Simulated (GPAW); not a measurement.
In2Pt (Damiaoite), 3 atoms in the cell. The structure is cubic, space group Fm-3m (No. 225). The conventional cell has a = 6.364 Å, b = 6.364 Å, c = 6.364 Å, α = 90.00°, β = 90.00°, γ = 90.00°. Pt (site symmetry m-3m) has 8 In at 2.76 Å as nearest neighbours. In (site symmetry -43m) has 4 Pt at 2.76 Å as nearest neighbours. 

* Program: GPAW 26.7.0
* Task: eps q
* Functional: GLLB-SC
* Potentials or basis: the program's PAW data sets (release 1.2.1) made for this functional
* Cutoff: 450 eV
* Basis: pw
* k mesh: 6 × 6 × 6
* Occupations: fermi-dirac, width 0.05 eV
* Spin: no spin polarisation
* Kernel: ALDA
* Response ecut: 60 eV
* Maxiter: 150
* Response k mesh: 7 × 7 × 7
* Response bands: 51

Potentials or basis: the program's PAW data sets (release 1.2.1) made for this functional, pw.

The run is started by

```console
$ OMP_NUM_THREADS=1 python run.py
```

Hardware: 1 thread of Arm Neoverse V1 (shared host).

**Question.** Estimate the wall time of this run.

**Answer.** Run time: 4.7 min on 1 thread of Arm Neoverse V1, on a shared host, peak memory 0.95 GiB. Counts: scf iterations 33.
